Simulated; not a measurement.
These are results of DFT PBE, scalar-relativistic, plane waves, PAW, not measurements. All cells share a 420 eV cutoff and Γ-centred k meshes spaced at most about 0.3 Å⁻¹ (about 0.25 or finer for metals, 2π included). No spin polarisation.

Temperature and zero-point effects are left out.

Two relaxed structures of TaC:

1. Space group P6_3/mmc (No. 194), hexagonal, a = 3.131 Å, c = 5.560 Å. Ta has 6 C at 2.28 Å and 2 Ta at 2.78 Å; C is surrounded by 6 Ta at 2.28 Å.

2. Space group Fm-3m (No. 225), cubic, a = 4.475 Å. Around Ta lie 6 C at 2.24 Å; C is surrounded by 6 Ta at 2.24 Å.

Question: Which form is favoured at zero pressure, and by what margin per atom?

Answer: Cell 2 is lower, by 0.35 eV/atom. Cell 1 has the nickel arsenide type, space group P6_3/mmc (No. 194), 11.8 Å³/atom and no gap on its mesh; cell 2 has the rock salt type, space group Fm-3m (No. 225), 11.2 Å³/atom and no gap. The denser one is the lower, and pressure would at first widen the difference. Origin: cell 1, invented; cell 2, reached from a cell as deposited in COD, among other starts.

Spin–orbit coupling, which can matter for Ta, is left out. Cells relaxed within their symmetry can be saddle points.
